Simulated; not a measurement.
# From the elastic tensor of BP at 3 GPa (stress–strain coefficients) to moduli and sound speeds

These are results of an electronic-structure code, DFT LDA, scalar-relativistic, plane waves, PAW, not measurements. Plane waves to 420 eV; Γ-centred k mesh 12×12×6; fixed occupations. No spin polarisation.

Symmetry: P6_3mc, No. 186, hexagonal system. The conventional cell has a = 3.141 Å, b = 3.141 Å, c = 5.213 Å, α = 90.00°, β = 90.00°, γ = 120.00°. Around B (site symmetry 3m) lie 4 P at 1.93 to 1.95 Å. P (site symmetry 3m) has 4 B at 1.93 to 1.95 Å as nearest neighbours.

Relaxed-ion constants (GPa, on the Cartesian axes of the calculation):
```
445.1  74.8  36.3   0.0   0.0   0.0
 74.8 445.1  36.3   0.0   0.0   0.0
 36.3  36.3 502.3   0.0   0.0   0.0
  0.0   0.0   0.0 140.0   0.0   0.0
  0.0   0.0   0.0   0.0 140.0   0.0
  0.0   0.0   0.0   0.0   0.0 185.2
```

Density 3.116 g/cm³; 4 atoms in 44.53 Å³.

The values that follow are for a polycrystal of randomly turned grains, by Hill's mean where one number stands.

With S = C⁻¹: B_V = (C11+C22+C33+2(C12+C13+C23))/9, G_V = (C11+C22+C33−C12−C13−C23+3(C44+C55+C66))/15, 1/B_R = S11+S22+S33+2(S12+S13+S23), 15/G_R = 4(S11+S22+S33−S12−S13−S23)+3(S44+S55+S66); Hill is their mean. Then v_l = √((B+4G/3)/ρ), v_t = √(G/ρ), v_m = [(2/v_t³+1/v_l³)/3]^(−1/3) and Θ = (ħ/k_B)·v_m·(6π²n/V)^(1/3) for n atoms in the volume V; E = 9BG/(3B+G), ν = (3B−2G)/(2(3B+G)) and A^U = 5G_V/G_R + B_V/B_R − 6.

| Item | Value |
| --- | --- |
| Bulk modulus, Voigt / Reuss / Hill | 187.5 / 187.4 / 187.4 GPa |
| Shear modulus, Voigt / Reuss / Hill | 176.0 / 169.8 / 172.9 GPa |
| Young's modulus | 397 GPa |
| Poisson ratio | 0.147 |
| Pugh ratio B/G | 1.08 |
| Universal anisotropy index | 0.18 |
| Longitudinal and transverse sound speeds | 11582 and 7450 m/s |
| Debye temperature from the mean sound speed | 1091 K |

This wurtzite form isn't the usual stable structure of the compound at low pressure.

Cost: 1 run of about 3.2 core-minutes, on Intel Xeon Platinum 8488C (Sapphire Rapids) (shared hosts).